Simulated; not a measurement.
Free-standing sheets taken out of layered crystals, each relaxed and isolated along c.

Method: DFT PBE+D3(BJ), scalar-relativistic, plane waves, PAW. Cutoff 420 eV, Γ-centred meshes, Gaussian smearing of 0.02 eV, no spin polarisation.

```csv
sheet,atoms,top / bottom atoms,a (Å),b (Å),thickness (Å)
Bi,2,Bi / Bi,4.280,4.280,1.75
Bi2Se3,5,Se / Se,4.124,4.124,7.04
PbI2,3,I / I,4.552,4.552,3.81
PtSe2,3,Se / Se,3.707,3.707,2.65
```

Task: Order them by band gap without spin-orbit coupling, smallest first.
A. PtSe2
B. PbI2
C. Bi
D. Bi2Se3

Result: C (0.58 eV), D (0.95 eV), A (1.36 eV), B (2.59 eV).

Task: Where do the levels lie against the vacuum (top / bottom face where they differ)?

Result: 
```tsv
sheet	gap	gap with spin-orbit coupling	valence top under vacuum (eV)	conduction bottom under vacuum (eV)
Bi	0.58 eV	0.57 eV	4.02	3.44
Bi2Se3	0.95 eV	0.44 eV	5.94	5.00
PbI2	2.59 eV	1.81 eV	6.33	3.74
PtSe2	1.36 eV	1.18 eV	5.65	4.29
```

Task: If PtSe2 and Bi2Se3 are stacked with their vacuum levels aligned and no charge moved, which band alignment results?

Result: PtSe2's valence top lies 0.30 eV above Bi2Se3's, and its conduction bottom 0.71 eV above: type II (staggered): holes would gather in PtSe2 and electrons in Bi2Se3. A real stack adds strain and an interface dipole, and these are Kohn-Sham levels.

Sheets with gaps under 0.05 eV or doubtful band edges, and those with a partly filled f shell but no U, are left out.

Levels against the vacuum are without spin-orbit coupling. Gaps are read on the k points sampled, so a band crossing between them can be missed.

Spin-orbit coupling narrows the gap most in PbI2, by 0.78 eV.

Spin-orbit narrowing does not simply follow the heaviest atom present; it depends on which orbitals form the band edges. In PbI2 the conduction bottom is mainly Pb 6p, and spin-orbit coupling pulls its lower branch down towards a valence top of I 5p and Pb 6s character. Bi 6p plays the same part above Se 4p in Bi2Se3. PtSe2 changes less, since its empty edge mixes Pt 5d with Se 4p.

Bi looks like the exception, going only from 0.58 to 0.57 eV, but both of its edges are Bi 6p. The isolated bilayer is known to be a two-dimensional topological insulator, so the similar gaps probably hide a closing and reopening with inverted band order, not a weak coupling.

The staggered alignment of PtSe2 and Bi2Se3 is less secure in the valence band: the 0.30 eV offset is smaller than the spin-orbit narrowing in Bi2Se3. It should survive if that narrowing comes mostly from the Bi 6p conduction edge, but the gaps alone do not show how the shift is divided.

Wall time of the runs with 2 to 5 atoms in the input: PBE+D3(BJ) single point (4 runs), 8.4 to 22 s each; PBE+D3(BJ) single point with spin-orbit coupling (4 runs), 35 to 89 s each. They ran on 2 to 8 threads of various AMD EPYC, Arm Neoverse and Intel Xeon processors. Launch command of the longest: `dft run input.yaml --threads 2 --pin off --max-ram 5632MiB --backend cpu --events-out ev --progress --plain --runs-dir out`. Each time covers all that its run computed. The hosts were shared, so the times are rough. The program was a development build.
